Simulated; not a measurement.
# AlH₃O₃: field gradients at two levels of theory

Cell: a computed structure from the Materials Project (it need not be an observed phase).

Space group P2_12_12_1 (No. 19); a = 5.0780, b = 5.1357, c = 7.2506 Å.

```
site  Wyckoff  site symmetry       x       y       z
  Al       4a              1  0.2478  0.0000  0.4997
  H5       4a              1  0.0296  0.2049  0.7530
  H6       4a              1  0.0819  0.3328  0.2951
  H7       4a              1  0.2161  0.4610  0.0207
 O17       4a              1  0.0739  0.3200  0.4330
 O18       4a              1  0.0876  0.3237  0.0604
 O19       4a              1  0.1293  0.0380  0.7501
```

One atom of each set is listed.

First run. Method: Kohn–Sham DFT, PBE, plane waves and PAW, scalar-relativistic, 420 eV cutoff, Γ-centred 5×5×4 k-points, Fermi–Dirac smearing 0.02 eV.

```tsv
site	V_zz (10²¹ V/m²)	η
Al	0.74	0.50
H5	3.18	0.10
H6	2.78	0.09
H7	2.75	0.09
O17	8.52	0.89
O18	7.93	0.84
O19	10.29	0.84
```

Second run. The same atoms and settings, except that the functional is r2SCAN and the cutoff is 500 eV.

Q: Given the first result, estimate the second.

A: 

```
site   V_zz     η  change of V_zz
  Al   0.73  0.49           -0.01
  H5   3.10  0.11           -0.08
  H6   2.68  0.10           -0.10
  H7   2.66  0.10           -0.09
 O17   8.95  0.84           +0.43
 O18   8.40  0.80           +0.47
 O19  10.76  0.80           +0.47
```

The largest change of V_zz is on O19, from 10.29 to 10.76. In per cent, |V_zz| changes by -2 on Al, -4 to -3 on H, +5 to +6 on O (all sites that start above 0.5).

For the first run: The largest force is 0.4 eV/Å, so the atoms aren't at the calculated equilibrium and relaxing them would move these values.
For the second run: At this cell the r2SCAN pressure is -5 GPa, so with r2SCAN the cell would shrink if it were relaxed. The entry's cell may itself be off. The largest force is 0.9 eV/Å, so the atoms aren't at the calculated equilibrium and relaxing them would move these values. With these PAW files V_zz is typically within 2 to 3 % of all-electron values, but misses above 10 % occur on Al.

Timing: of two timed runs behind this (inputs of 28 atoms), the shorter needed 34 s of wall time and the longer 56 s, on one thread of Intel Xeon Platinum 8488C (Sapphire Rapids). Launch command: `dft run input.yaml --threads 1 --pin off --max-ram 2560MiB --backend cpu --events-out ev --progress --plain --runs-dir out`. The hosts were shared, and the program was a development build.
